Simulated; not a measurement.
Runs of the program on HfGeS. It takes space group P4/nmm (No. 129, tetragonal). The conventional cell has a = 3.610 Å, b = 3.610 Å, c = 7.940 Å, α = 90.00°, β = 90.00°, γ = 90.00°. Around Hf (site symmetry 4mm) lie 5 S at 2.69 to 2.72 Å and 4 Ge at 2.83 Å. Around Ge (site symmetry -4m2) lie 4 Ge at 2.55 Å and 4 Hf at 2.83 Å. Around S (site symmetry 4mm) lie 5 Hf at 2.69 to 2.72 Å.

| level | U | hubbard projectors | double counting | gap on the mesh (eV) | pressure (GPa) | relaxed volume (Å³/atom) |
| --- | --- | --- | --- | --- | --- | --- |
| r2SCAN+U | Hf d U = 3 eV | ortho-atomic (the default) | fll (the default) | none | 0.0 | 17.82 |
| r2SCAN | - | - | - | none | 0.0 | (a) |
| r2SCAN+U | Hf d U = 1 eV | ortho-atomic (the default) | fll (the default) | none | 0.0 | 17.51 |
| r2SCAN+U | Hf d U = 8 eV | ortho-atomic (the default) | fll (the default) | 0.17 | 0.0 | (b) |
| r2SCAN+U | Hf d U = 2 eV | ortho-atomic (the default) | fll (the default) | none | 0.0 | 17.65 |

Alike in all rows: task relaxation of cell and atoms; potentials or basis built-in PAW; no spin polarisation; cell relaxed; k mesh 7 × 7 × 4; cutoff (eV) 500; smearing fermi-dirac 0.05 eV.

Q: Estimate the missing entries.

A: (a) 17.37; (b) 18.97.

Caveats: the plane-wave basis is chosen anew once the cell has moved, so the energies of steps on either side of that aren't comparable; the PAW data sets come from PBE, with cores solved anew for the run's functional, which leaves a small shift of forces and pressure; U without spin polarisation on a metal has little footing (some runs); odd divisions of the mesh miss points on the zone boundary, where band edges often lie, so the gap on the mesh can be too wide (some runs); spin-orbit coupling is left out, which moves the levels of the heavy elements (some runs).

A k mesh can miss the band edges, and the runs leave out spin-orbit coupling on Ge, Hf.

A gap of «none» marks a metal or a gap under the smearing width.

Wall-clock times with 6 atoms in the input: r2SCAN cell relaxation, 95 s; r2SCAN+U cell relaxation (4 runs), 92 s to 2.3 min each. They ran on 2 threads of Arm Neoverse V1. Launch command: `dft run input.yaml --threads 2 --pin off --max-ram 5632MiB --backend cpu --events-out ev --progress --plain --runs-dir out`. The times give a sense of scale, and aren't a controlled comparison. The hosts were shared, and the program was a development build.
